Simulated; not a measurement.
## ZnSiP2: the gap against volume

ZnSiP2, I-42d, a = 5.377 Å, c = 10.468 Å. The structure is a Materials Project entry; whether it is the stable form wasn't checked. The program: r2SCAN, PAW, 500 eV, Γ-centred 8×8×8 mesh on 8 atoms, Gaussian smearing 0.02 eV; no spin polarisation. Shape and atoms are relaxed at each volume; x = ln(V/V0) with V0 = 18.917 Å³/atom. The gap is read at the mesh points alone.

```
      x gap y (eV)
-0.1278           ?
-0.0943       1.324
-0.0619       1.408
-0.0305       1.486
 0.0000       1.556
 0.0296       1.619
 0.0583       1.680
 0.0953       1.752
```

Fit a straight line to the other rows, give the volume deformation potential of the gap and its pressure coefficient, and predict the missing gap. B0 = 93.5 GPa.

Means x = -0.0005000, y = 1.5464; Σ(Δx)² = 0.02701, ΣΔxΔy = 0.06091; the slope is their ratio. y = 1.5476 + 2.2552 x. The slope is the deformation potential a = dE_g/d ln V = 2.26 eV, and dE_g/dP = −a/B0 = -24.1 meV/GPa. At x = -0.1278 the fit asked for gives 1.259 eV. The run gave 1.232 eV, so the fit is 0.027 eV too high, 5.2 % of the span of the series, against an rms of 0.007 eV on the fitted rows. The row lies outside the fitted range. With a term in x² added, a fit to the same known rows predicts 1.233 eV, so most of the miss is curvature that the known rows already hold.

Semilocal functionals give gaps under the measured ones; changes of the gap mostly carry over better.

Cost: 8 runs of about 34 core-minutes in all, on Intel Xeon Platinum 8488C (Sapphire Rapids) (shared hosts).